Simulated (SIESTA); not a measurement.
The system is CuO (Tenorite).

```
Cu O
1.0
     2.34185   -1.71130    0.00000
     2.34185    1.71130    0.00000
    -0.85003    0.00000    5.05787
Cu O
2 2
Direct
  0.50000 0.00000 0.50000
  0.00000 0.50000 0.00000
  0.41840 0.58160 0.75000
  0.58160 0.41840 0.25000
```

Base run:

```yaml
Program: SIESTA 5.4.2
Functional: PBE
Potentials_or_basis: PseudoDojo 0.4 standard (PBE files)
Basis: DZP (energy shift 0.003 Ry; two zetas on semicore shells)
Grid_cutoff: 800 Ry
Energy_shift: 0.003 Ry
k_mesh: 10 × 10 × 5
Occupations: fermi-dirac, width 0.05 eV
Spin: no spin polarisation
```

Its results: band gap on the k mesh none (metal or under the smearing width); pressure 7.0 GPa; largest force 0.096 eV/Å.

The run is repeated on the same cell with these changes: basis from DZP (energy shift 0.003 Ry; two zetas on semicore shells) to SZ (energy shift 0.003 Ry). What comes out?

Band gap on the k mesh none (metal or under the smearing width); pressure 14.1 GPa; largest force 0.037 eV/Å.

Caveats: short orbitals over semicore shells can move pressures by several GPa; the basis of atomic orbitals isn't converged, which shifts pressures, moduli and gaps; the run has no spin polarisation; semilocal functionals often make such compounds metallic where correlation or magnetic order opens a gap, which also shifts bond lengths; the basis has no polarisation orbitals (some runs).

Wall-clock times with 4 atoms in the input: PBE band structure, 15 s; PBE single point, 59 s. They ran on one thread of Arm Neoverse V1. Launch command: `siesta CuO.fdf > CuO.out 2>&1`. The times give a sense of scale, and aren't a controlled comparison. The hosts were shared with other jobs, which can slow a run.
